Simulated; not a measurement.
Input and command of a calculation (plane waves; scalar-relativistic PAW potentials unless the input names others):

```yaml
crystal:
  lattice:
    - [1.9191307342, 1.108010646, 5.2785132902]
    - [-1.9191307342, 1.108010646, 5.2785132902]
    - [0.0, -2.216021292, 5.2785132902]
  atoms:
    - { symbol: Ca, position: [0.0, 0.0, 0.0] }
    - { symbol: Si, position: [0.8026437804, 0.8026437804, 0.8026437804] }
    - { symbol: Si, position: [0.1973562196, 0.1973562196, 0.1973562196] }
basis:
  ecutwfc: 420
kpoints:
  mp_grid: { grid: [1, 1, 1] }
hamiltonian:
  xc: pbe
scf:
  occupations: { method: gaussian, width: 0.1 }
  max_iter: 100
output:
  forces: true
  eigenvalues: true
  stress: true
```

```bash
dft run input.yaml --threads 1 --pin off --max-ram 2560MiB --backend cpu --events-out ev --progress --plain --runs-dir out
```

Abridged log:
```
Basis set: ecut = 420 eV, 1325 PW (Γ), FFT grids on a1−a3, a2−a3, a3, exchange–correlation on 54×54×80 points (8 copies of the dense FFT grid, shifted against one another)
Bands: 13, of which v1, the nominal top of the filled ones, is band 9 counted from 1 (8 counted from 0)
Symmetry: 12 space group operations
k-points: 1
SCF iter   1: F=—  HF=-3083.781339 eV  |F-HF|=—  |Δ(HF+E_count)|=         —  Δρ=3.51e-2  dr2=1.18e0  ethr=1.77e-3  ⟨swp⟩=6.0  Hψ=80  notcnv=0
SCF iter   2: F=—  HF=-3083.576938 eV  |F-HF|=—  |Δ(HF+E_count)|=   2.04e-1  Δρ=2.02e-2  dr2=2.59e-1  ethr=1.77e-3  ⟨swp⟩=3.0  Hψ=30  notcnv=0
SCF iter   3: F=—  HF=-3083.542848 eV  |F-HF|=—  |Δ(HF+E_count)|=   3.41e-2  Δρ=7.33e-3  dr2=4.48e-2  ethr=1.44e-3  ⟨swp⟩=3.0  Hψ=21  notcnv=0
SCF iter   4: F=—  HF=-3083.538235 eV  |F-HF|=—  |Δ(HF+E_count)|=   4.61e-3  Δρ=5.62e-4  dr2=2.51e-4  ethr=2.49e-4  ⟨swp⟩=2.0  Hψ=26  notcnv=0
SCF iter   5: F=—  HF=-3083.538238 eV  |F-HF|=—  |Δ(HF+E_count)|=   3.01e-6  Δρ=1.48e-4  dr2=9.36e-6  ethr=1.39e-6  ⟨swp⟩=2.0  Hψ=18  notcnv=0
SCF iter   6: F=—  HF=-3083.538251 eV  |F-HF|=—  |Δ(HF+E_count)|=   1.36e-5  Δρ=2.28e-5  dr2=4.13e-7  ethr=5.20e-8  ⟨swp⟩=2.0  Hψ=18  notcnv=0
SCF iter   7: F=-3083.538251 eV  HF=-3083.538251 eV  |F-HF|=5.61e-9  |Δ(HF+E_count)|=   1.40e-7  Δρ=3.31e-6  dr2=1.01e-8  ethr=5.56e-10  ⟨swp⟩=5.0  Hψ=61  notcnv=0
SCF 1 converged in 7 iterations: F = -3083.538251 eV  dr2 = 1.01e-8
SCF converged after 7 iterations
Free energy (F): -3083.538251 eV
Harris-Foulkes:  -3083.538251 eV  (|F-HF|=5.61e-9)
Internal energy: -3083.538251 eV  (E = F + TS)
E sigma→0 (E₀):  -3083.538251 eV
Fermi energy:    7.510344 eV
--- Forces (eV/Å), atoms counted from 1 ---
  atom   1  Ca     0.00000000     0.00000000     0.00000000
  atom   2  Si     0.00000000     0.00000000    -0.55392066
  atom   3  Si     0.00000000     0.00000000     0.55392066
--- Stress (GPa, compression-positive) ---
       10.234834       0.000000       0.000000
        0.000000      10.234834       0.000000
        0.000000       0.000000       9.565778
  P = ⅓ Tr σ = 10.0118 GPa (100.118 kbar)
```

Task: Find the fault.

Result: The fault is one k-point for a small cell (kpoints.mp_grid.grid: [12, 12, 12] → [1, 1, 1], the first being the value of the sound run). Setting it back cures it. The run converged all the same, with an energy at zero smearing 2.0 eV/atom above the reference's, pressure 10.01 GPa, largest force 0.554 eV/Å, gap on the mesh 2.81 eV, so convergence alone doesn't show that an input is right. A reference run on usual settings, whose relaxation ended at this geometry, converged, and the end of its own relaxation has pressure 0.21 GPa, largest force 0.008 eV/Å, no gap on the mesh.

The run took 0.54 s on 1 thread of Arm Neoverse V1, on a shared host, peak memory 0.25 GiB.